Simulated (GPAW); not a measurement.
Runs of GPAW 26.7.0 on AlAs. Symmetry: F-43m, No. 216, cubic system. The conventional cell has a = 5.661 Å, b = 5.661 Å, c = 5.661 Å, α = 90.00°, β = 90.00°, γ = 90.00°. Around As (site symmetry -43m) lie 4 Al at 2.45 Å. Around Al (site symmetry -43m) lie 4 As at 2.45 Å. 

| level | potentials or basis | gap on the mesh (eV) |
| --- | --- | --- |
| PBEsol | PAW data sets generated in the run's folder for this functional, pw | (a) |
| AM05 | PAW data sets generated in the run's folder for this functional, pw | 1.50 |
| PBE | GPAW PAW data sets (gpaw-data 1.2.1), pw | 1.54 |
| LDA | the program's PAW data sets (release 1.2.1) made for this functional, pw | 1.45 |
| RPBE | the program's PAW data sets (release 1.2.1) made for this functional, pw | (b) |

Alike in all rows: task dielectric tensor; no spin polarisation; cell as given; k mesh 7 × 7 × 7; cutoff (eV) 400; smearing fermi-dirac 0.001 eV.

Problem. Estimate the missing entries.

Solution. (a) 1.43; (b) 1.62.

Caveats: the long-wavelength limit can be off by a per cent or two.

A k mesh can miss the band edges, and the runs leave out spin-orbit coupling on As.

Cost: 5 timed runs behind this (inputs of 2 atoms) took 99 s to 1.7 min of wall time each (median 1.7 min), on one thread of Arm Neoverse V1. The hosts were shared with other jobs, which can slow a run.
